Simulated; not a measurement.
All numbers below come from DFT PBE, scalar-relativistic, plane waves, PAW, and for the lanthanide a 4f-in-core norm-conserving potential. Cutoff 690 eV, Γ-centred meshes of about 0.25 Å⁻¹ or finer for metals and 0.3 Å⁻¹ for insulators (2π included), Gaussian smearing. No spin polarisation.

A is a structure of TmMg on record, a cell as deposited in COD. B is the lowest cell that a search over 28 trial structures found without seeing A, relaxed at this level.

A.

```
Tm Mg
1.0
     3.74400    0.00000    0.00000
     0.00000    3.74400    0.00000
     0.00000    0.00000    3.74400
Tm Mg
1 1
Direct
  0.50000 0.50000 0.50000
  0.00000 0.00000 0.00000
```

B.

```
Tm Mg
1.0
     3.73656    0.00000    0.00000
     0.00000    3.73656    0.00000
     0.00000    0.00000    3.73656
Tm Mg
1 1
Direct
  0.50000 0.50000 0.50000
  0.00000 0.00000 0.00000
```

**Question.** Did the search find A's structure, and how do the energies compare once A is relaxed?

**Answer.** A relaxes into the same structure; its volume changes by −0.6 % to 26.08 Å³/atom. The two are level, and the search found it.

Some structure types and database cells were kept out of the candidates from the start, so a known form may be missing.

The lanthanide is trivalent by construction, without f bands, f moments or other valences.

Timing: 3 of the runs behind this (PBE cell relaxation; inputs of 2 atoms) took 17 to 22 s of wall time each, on one thread of Arm Neoverse V2. Launch command: `dft run input.yaml --threads 1 --pin off --max-ram 2816MiB --backend cpu --events-out ev --progress --plain --runs-dir out`. The hosts were shared with other jobs. The program was a development build.
